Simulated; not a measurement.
A run of the program is set up as follows.

Contents of input.yaml:

```yaml
crystal:
  lattice:
    - [3.7633, 0.0, 0.0]
    - [-1.88165, 3.2591134021, 0.0]
    - [0.0, 0.0, 9.4593]
  atoms:
    - { symbol: Gd, position: [0.6666666667, 0.3333333333, 0.64525], spin: 7.0 }
    - { symbol: Gd, position: [0.3333333333, 0.6666666667, 0.35475], spin: 7.0 }
    - { symbol: Cl, position: [0.6666666667, 0.3333333333, 0.1657] }
    - { symbol: Cl, position: [0.3333333333, 0.6666666667, 0.8343] }
    - { symbol: C, position: [0.0, 0.0, 0.5] }
hamiltonian:
  xc: pbesol
  pseudopotentials: { kind: paw }
magnetization:
  spin_polarized: true
kpoints:
  mp_grid: { grid: [8, 8, 3] }
  band_path:
    path:
      - [[0.0, 0.0, 0.0], [0.5, 0.0, 0.0], [0.3333333333, 0.3333333333, 0.0], [0.0, 0.0, 0.0], [0.0, 0.0, 0.5], [0.5, 0.0, 0.5], [0.3333333333, 0.3333333333, 0.5], [0.0, 0.0, 0.5]]
      - [[0.5, 0.0, 0.5], [0.5, 0.0, 0.0]]
      - [[0.3333333333, 0.3333333333, 0.0], [0.3333333333, 0.3333333333, 0.5]]
    npoints: 14
scf:
  occupations: { method: fermi_dirac, width: 0.05 }
  n_extra_bands: 12
output:
  forces: true
  stress: true
  eigenvalues: true
  fatbands: true
```

Potentials or basis: built-in PAW.

Run with:

```bash
$ dft run input.yaml --threads 2 --pin off --max-ram 5632MiB --backend cpu --events-out ev --progress --plain --runs-dir out
```

(1) Predict the pressure.

(2) Predict the site moments.

(3) What does it give for the band gap on the k mesh?

## Answers

(1) -3.0 GPa.

(2) Gd +6.88; Cl -0.01; C -0.10 μB.

(3) 0.44 eV, indirect (least direct gap 0.47 eV).

Caveat: spin-orbit coupling is left out, which moves the levels of the heavy elements; this functional lacks dispersion, which binds the layers, so the pressure and a relaxed spacing across them are unreliable; without U or exact exchange the f levels are misplaced, which can shift volumes; the PAW data sets come from PBE, with cores solved anew for the run's functional, which leaves a small shift of forces and pressure.

Timing: the PBEsol band structure behind this (5 atoms in its input) took 40 s on 2 threads of Arm Neoverse V1, with a peak memory of 0.73 GiB. The host was shared, so the time is rough. The program was a development build.
